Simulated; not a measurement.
A (100) slab of Sn (Fd-3m (No. 227)), 7 planes, outer planes Sn (top) and Sn (bottom), with 7 atoms (Sn7) in a surface cell of A = 21.396 Å², as cut from the bulk:

```
CELL_PARAMETERS angstrom
4.62558 0.00000 0.00000
0.00000 4.62558 0.00000
0.00000 0.00000 24.81234
ATOMIC_POSITIONS crystal
Sn 0.00000 0.00000 0.30227
Sn 0.50000 0.00000 0.36818
Sn 0.50000 0.50000 0.43409
Sn 0.00000 0.50000 0.50000
Sn 0.00000 0.00000 0.56591
Sn 0.50000 0.00000 0.63182
Sn 0.50000 0.50000 0.69773
```

Theory: DFT PBEsol, scalar-relativistic, plane waves, PAW. Plane waves to 420 eV, a k mesh through Γ of 8×8×1 on the computed 7-atom cell and Gaussian smearing (0.10 eV); no spin polarisation. The cell repeats along c with a dipole correction in the vacuum.

Against the same 7 atoms in the bulk, the slab as cut lies 2.766 eV higher and the relaxed slab 2.764 eV higher.

Problem. Work out the surface energy before and after relaxation.

Solution. The slab has two faces, so γ = (E_slab − N·E_bulk)/(2A), the mean of both. As cut: 2.766/(2 × 21.396) = 0.0646 eV/Å², and 1 eV/Å² = 16.02 J/m², so γ = 1.04 J/m². Relaxed: 2.764/(2 × 21.396) = 0.0646 eV/Å² = 1.03 J/m². Relaxation recovers 0.1 % of the cost of cutting.

Problem. A cut through this plane breaks about 2 nearest-neighbour bonds a surface cell. What does each broken bond cost, before relaxation?

Solution. One cut makes two faces and costs 2γA = 2.766 eV, shared by 2 bonds: 1.38 eV a bond. In a metal this is less than the cohesive energy a bond, since the bonds that remain at the surface strengthen.

Problem. What is the ideal work of this cut, per area?

Solution. Griffith's ideal work is 2γ: 2.07 J/m², whether the new faces relax or not. One thickness was run, 7 planes, so γ can still shift with it.

Cost: 5 of the runs behind this (inputs of 2 to 7 atoms) took 18 s to 2.1 min of wall time each (median 24 s), on 1 to 4 threads of various Arm Neoverse and Intel Xeon processors (where recorded). For example: PBEsol cell relaxation (2 atoms), 22 s on one thread; PBEsol single point (2 runs, 2 to 7 atoms), 18 to 30 s each on one thread; PBEsol relaxation (7 atoms), 2.1 min on one thread. Each time covers all that its run computed. Some hosts were shared, and the program was a development build.
